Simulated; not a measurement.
## TiSb: strain and displacement

```
CELL_PARAMETERS angstrom
4.10330 0.00000 0.00000
-2.05165 3.55356 0.00000
0.00000 0.00000 6.28360
ATOMIC_POSITIONS crystal
Ti 0.00000 0.00000 0.00000
Ti 0.00000 0.00000 0.50000
Sb 0.33333 0.66667 0.25000
Sb 0.66667 0.33333 0.75000
```

Atoms are numbered in the order listed.

The geometry is COD entry 1531830, unchecked; take it as a test cell.

Spin–orbit coupling is left out, though it moves levels of the heavy atoms by tenths of an eV or more.

Method: DFT, PBE, all-electron LAPW, scalar-relativistic.

Sampling and basis: a Γ-centred 12×12×7 k mesh, Fermi–Dirac smearing of 0.03 eV, basis error target 1 meV/atom, no spin polarisation.

The unchanged cell is at -2.63 GPa.

In a metal, stresses and small energies carry noise from the k mesh.

x, y and z are the Cartesian axes of the cell as listed; fractional coordinates follow a strain, and an engineering shear is twice the off-diagonal strain component.

(1) One change gave: energy change +5 meV/atom; stress change (xx, yy, zz, yz, xz, xy) 0.19, 0.19, -1.32, 0.00, 0.00, 0.00 GPa, compression positive. Which change was it?
A. atom 1 (Ti) moved by (0.0566, 0.0566, 0.0000) Å
B. z strained by +3 % at fixed volume
C. equal xy, yz and zx engineering shear strains of -3 %

Answers

(1) B. For equal xy, yz and zx engineering shear strains of -3 %: energy change +14 meV/atom; stress change (xx, yy, zz, yz, xz, xy) 0.34, 0.24, 0.31, 2.57, 2.58, 1.51 GPa, compression positive; change of the force on Sb3 (-0.220, -0.007, -0.031) eV/Å. For atom 1 (Ti) moved by (0.0566, 0.0566, 0.0000) Å: energy change +6 meV/atom; stress change (xx, yy, zz, yz, xz, xy) 0.10, 0.10, 0.18, 0.00, -0.11, 0.03 GPa, compression positive; change of the force on Ti1 (-0.409, -0.409, 0.002) eV/Å.

Time and hardware: 4 timed runs behind this (inputs of 4 atoms) took 65 s to 14 min of wall time each, on one thread of Intel Xeon at 2.7 GHz (where recorded). Launch command of the longest: `dft run input.yaml --threads 1 --pin off --max-ram 4096MiB --backend cpu --events-out ev --progress --plain --runs-dir out`. Some hosts were shared, so the times are rough. The program was a development build.
